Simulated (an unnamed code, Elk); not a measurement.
Files that Elk wrote for Ag, in atomic units. Level of theory: DFT, PBE, all-electron APW+lo, Dirac cores, scalar-relativistic bands in Elk 11.2.3 with local patches.

```xyz
4
Lattice="2.8862 0.0000 0.0000 -1.4431 2.4995 0.0000 0.0000 0.0000 10.0000" Properties=species:S:1:pos:R:3 pbc="T T T"
Ag    0.0000    1.6663    2.5000
Ag    1.4431    0.8332    7.5000
Ag    0.0000    0.0000    0.0000
Ag    0.0000    0.0000    5.0000
```

The cell comes from COD entry 1509194, which wasn't checked; take it as a given geometry.

Numerical set-up: a Γ-centred 13×13×4 k mesh, Fermi–Dirac smearing of 0.0544 eV, R·Kmax = 8 on the mean sphere radius, lmax = 10, no spin polarisation; the unnamed code's LAPW agrees with Elk's plain run of this crystal in finding no gap (where the two part, Elk's levels and gaps are left out).

LINENGY.OUT

```
Species : 1 (Ag), atom : 1
 APW functions :
  l = 0, energy derivative = 0 :   0.1500000000    
  l = 1, energy derivative = 0 :   0.1500000000    
  l = 2, energy derivative = 0 :   0.1500000000    
  l = 3, energy derivative = 0 :   0.1500000000    
  l = 4, energy derivative = 0 :   0.1500000000    
  l = 5, energy derivative = 0 :   0.1500000000    
  l = 6, energy derivative = 0 :   0.1500000000    
  l = 7, energy derivative = 0 :   0.1500000000    
  l = 8, energy derivative = 0 :   0.1500000000    
  l = 9, energy derivative = 0 :   0.1500000000    
  l = 10, energy derivative = 0 :   0.1500000000    
 local-orbital functions :
  l.o. = 1, l = 0, energy derivative = 0 :   0.1500000000    
  l.o. = 1, l = 0, energy derivative = 1 :   0.1500000000    
  l.o. = 2, l = 1, energy derivative = 0 :   0.1500000000    
  l.o. = 2, l = 1, energy derivative = 1 :   0.1500000000    
  l.o. = 3, l = 2, energy derivative = 0 :   0.1500000000    
  l.o. = 3, l = 2, energy derivative = 1 :   0.1500000000    
  l.o. = 4, l = 0, energy derivative = 0 :   0.1500000000    
  l.o. = 4, l = 0, energy derivative = 0 :   -3.135660146    
  l.o. = 5, l = 1, energy derivative = 0 :   0.1500000000    
  l.o. = 5, l = 1, energy derivative = 0 :   -1.792911088    
  l.o. = 6, l = 2, energy derivative = 0 :   0.1500000000    
  l.o. = 6, l = 2, energy derivative = 0 :   0.1170105549    
Species : 1 (Ag), atom : 2
 APW functions :
  l = 0, energy derivative = 0 :   0.1500000000    
  l = 1, energy derivative = 0 :   0.1500000000    
  l = 2, energy derivative = 0 :   0.1500000000    
  l = 3, energy derivative = 0 :   0.1500000000    
  l = 4, energy derivative = 0 :   0.1500000000    
  l = 5, energy derivative = 0 :   0.1500000000    
  l = 6, energy derivative = 0 :   0.1500000000    
  l = 7, energy derivative = 0 :   0.1500000000    
  l = 8, energy derivative = 0 :   0.1500000000    
  l = 9, energy derivative = 0 :   0.1500000000    
  l = 10, energy derivative = 0 :   0.1500000000    
 local-orbital functions :
  l.o. = 1, l = 0, energy derivative = 0 :   0.1500000000    
  l.o. = 1, l = 0, energy derivative = 1 :   0.1500000000    
  l.o. = 2, l = 1, energy derivative = 0 :   0.1500000000    
  l.o. = 2, l = 1, energy derivative = 1 :   0.1500000000    
  l.o. = 3, l = 2, energy derivative = 0 :   0.1500000000    
  l.o. = 3, l = 2, energy derivative = 1 :   0.1500000000    
  l.o. = 4, l = 0, energy derivative = 0 :   0.1500000000    
  l.o. = 4, l = 0, energy derivative = 0 :   -3.135660146    
  l.o. = 5, l = 1, energy derivative = 0 :   0.1500000000    
  l.o. = 5, l = 1, energy derivative = 0 :   -1.792911088    
  l.o. = 6, l = 2, energy derivative = 0 :   0.1500000000    
  l.o. = 6, l = 2, energy derivative = 0 :   0.1170105549    
Species : 1 (Ag), atom : 3
 APW functions :
  l = 0, energy derivative = 0 :   0.1500000000    
  l = 1, energy derivative = 0 :   0.1500000000    
  l = 2, energy derivative = 0 :   0.1500000000    
  l = 3, energy derivative = 0 :   0.1500000000    
  l = 4, energy derivative = 0 :   0.1500000000    
  l = 5, energy derivative = 0 :   0.1500000000    
  l = 6, energy derivative = 0 :   0.1500000000    
  l = 7, energy derivative = 0 :   0.1500000000    
  l = 8, energy derivative = 0 :   0.1500000000    
  l = 9, energy derivative = 0 :   0.1500000000    
  l = 10, energy derivative = 0 :   0.1500000000    
 local-orbital functions :
  l.o. = 1, l = 0, energy derivative = 0 :   0.1500000000    
  l.o. = 1, l = 0, energy derivative = 1 :   0.1500000000    
  l.o. = 2, l = 1, energy derivative = 0 :   0.1500000000    
  l.o. = 2, l = 1, energy derivative = 1 :   0.1500000000    
  l.o. = 3, l = 2, energy derivative = 0 :   0.1500000000    
  l.o. = 3, l = 2, energy derivative = 1 :   0.1500000000    
  l.o. = 4, l = 0, energy derivative = 0 :   0.1500000000    
  l.o. = 4, l = 0, energy derivative = 0 :   -3.135694530    
  l.o. = 5, l = 1, energy derivative = 0 :   0.1500000000    
  l.o. = 5, l = 1, energy derivative = 0 :   -1.792948536    
  l.o. = 6, l = 2, energy derivative = 0 :   0.1500000000    
  l.o. = 6, l = 2, energy derivative = 0 :   0.1169631128    
Species : 1 (Ag), atom : 4
 APW functions :
  l = 0, energy derivative = 0 :   0.1500000000    
  l = 1, energy derivative = 0 :   0.1500000000    
  l = 2, energy derivative = 0 :   0.1500000000    
  l = 3, energy derivative = 0 :   0.1500000000    
  l = 4, energy derivative = 0 :   0.1500000000    
  l = 5, energy derivative = 0 :   0.1500000000    
  l = 6, energy derivative = 0 :   0.1500000000    
  l = 7, energy derivative = 0 :   0.1500000000    
  l = 8, energy derivative = 0 :   0.1500000000    
  l = 9, energy derivative = 0 :   0.1500000000    
  l = 10, energy derivative = 0 :   0.1500000000    
 local-orbital functions :
  l.o. = 1, l = 0, energy derivative = 0 :   0.1500000000    
  l.o. = 1, l = 0, energy derivative = 1 :   0.1500000000    
  l.o. = 2, l = 1, energy derivative = 0 :   0.1500000000    
  l.o. = 2, l = 1, energy derivative = 1 :   0.1500000000    
  l.o. = 3, l = 2, energy derivative = 0 :   0.1500000000    
  l.o. = 3, l = 2, energy derivative = 1 :   0.1500000000    
  l.o. = 4, l = 0, energy derivative = 0 :   0.1500000000    
  l.o. = 4, l = 0, energy derivative = 0 :   -3.135694530    
  l.o. = 5, l = 1, energy derivative = 0 :   0.1500000000    
  l.o. = 5, l = 1, energy derivative = 0 :   -1.792948536    
  l.o. = 6, l = 2, energy derivative = 0 :   0.1500000000    
  l.o. = 6, l = 2, energy derivative = 0 :   0.1169631128
```

EVALCORE.OUT

```
Species :    1 (Ag), atom :    1
 n =  1, l =  0, k =  1 :   -930.0008864    
 n =  2, l =  0, k =  1 :   -136.6018004    
 n =  2, l =  1, k =  1 :   -126.9160436    
 n =  2, l =  1, k =  2 :   -120.4724878    
 n =  3, l =  0, k =  1 :   -24.75868556    
 n =  3, l =  1, k =  1 :   -20.90632228    
 n =  3, l =  1, k =  2 :   -19.76902087    
 n =  3, l =  2, k =  2 :   -12.95156102    
 n =  3, l =  2, k =  3 :   -12.72251010    
Species :    1 (Ag), atom :    2
 n =  1, l =  0, k =  1 :   -930.0008864    
 n =  2, l =  0, k =  1 :   -136.6018004    
 n =  2, l =  1, k =  1 :   -126.9160436    
 n =  2, l =  1, k =  2 :   -120.4724878    
 n =  3, l =  0, k =  1 :   -24.75868556    
 n =  3, l =  1, k =  1 :   -20.90632228    
 n =  3, l =  1, k =  2 :   -19.76902087    
 n =  3, l =  2, k =  2 :   -12.95156102    
 n =  3, l =  2, k =  3 :   -12.72251010    
Species :    1 (Ag), atom :    3
 n =  1, l =  0, k =  1 :   -930.0009260    
 n =  2, l =  0, k =  1 :   -136.6018313    
 n =  2, l =  1, k =  1 :   -126.9160755    
 n =  2, l =  1, k =  2 :   -120.4725195    
 n =  3, l =  0, k =  1 :   -24.75871650    
 n =  3, l =  1, k =  1 :   -20.90635325    
 n =  3, l =  1, k =  2 :   -19.76905184    
 n =  3, l =  2, k =  2 :   -12.95159146    
 n =  3, l =  2, k =  3 :   -12.72254055    
Species :    1 (Ag), atom :    4
 n =  1, l =  0, k =  1 :   -930.0009260    
 n =  2, l =  0, k =  1 :   -136.6018313    
 n =  2, l =  1, k =  1 :   -126.9160755    
 n =  2, l =  1, k =  2 :   -120.4725195    
 n =  3, l =  0, k =  1 :   -24.75871650    
 n =  3, l =  1, k =  1 :   -20.90635325    
 n =  3, l =  1, k =  2 :   -19.76905184    
 n =  3, l =  2, k =  2 :   -12.95159146    
 n =  3, l =  2, k =  3 :   -12.72254055
```

Task: The reference level, the Fermi level, lies at 0.24177 Ha. How far below it, in eV, is the 3p1/2 level of the first atom?

Result: 575.47 eV.

Wall times with 4 atoms in the input: unnamed code, 1.9 min on one thread (processor not recorded). Some hosts were shared with other jobs. The unnamed code was a development build.
